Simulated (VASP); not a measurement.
**ZrRh under changes of volume**

One of the cells (18.042 Å³/atom); the others are scaled copies at fixed shape and fractional positions:

```
Rh Zr
1.0
     3.30446    0.00000    0.00000
     0.00000    3.30446    0.00000
     0.00000    0.00000    3.30446
Rh Zr
1 1
Cartesian
  0.0000 0.0000 0.0000
  1.6522 1.6522 1.6522
```

The cell comes from a database or a generator and needn't be the stable form of this composition.

| Item | Value |
| --- | --- |
| Program | VASP 6.6.1 |
| Functional | PBE |
| Potentials or basis | VASP PAW PBE potentials, release 64 (Rh_pv, Zr_sv) |
| Cutoff | 520 eV |
| k mesh | 8 × 8 × 8 |
| Occupations | fermi-dirac, width 0.05 eV |
| Spin | no spin polarisation |

```csv
volume (Å³/atom),energy over the lowest point (meV/atom),pressure (GPa)
16.626,51.07,14.0
16.980,?,?
17.334,8.30,5.4
18.042,0.00,-1.6
18.395,6.73,-4.6
18.749,19.72,-7.2
```

Task: What does the run at 16.980 Å³/atom give?

Result: Energy over the lowest point 24.95 meV/atom; pressure 9.5 GPa.

Worked out: A Birch-Murnaghan fit of order 3 (a polynomial in V^(-2/3)) to the other rows has its minimum at 17.88 Å³/atom with B0 = V·E''(V) = 168 GPa and B' = 4.2. It gives 24.91 meV/atom at 16.980 Å³/atom, against the run's 24.95, and -dE/dV = 9.6 GPa, against 9.5.

Energies are extrapolated to zero smearing.

Time and hardware: 6 timed runs behind this (PBE equation of state; inputs of 2 atoms) needed 12 to 24 s of wall time each (median 17 s), on one MPI rank of Intel Xeon Platinum 8488C (Sapphire Rapids). Launch command: `mpirun -np 1 vasp_std > vasp.out`. The hosts were shared with other jobs.
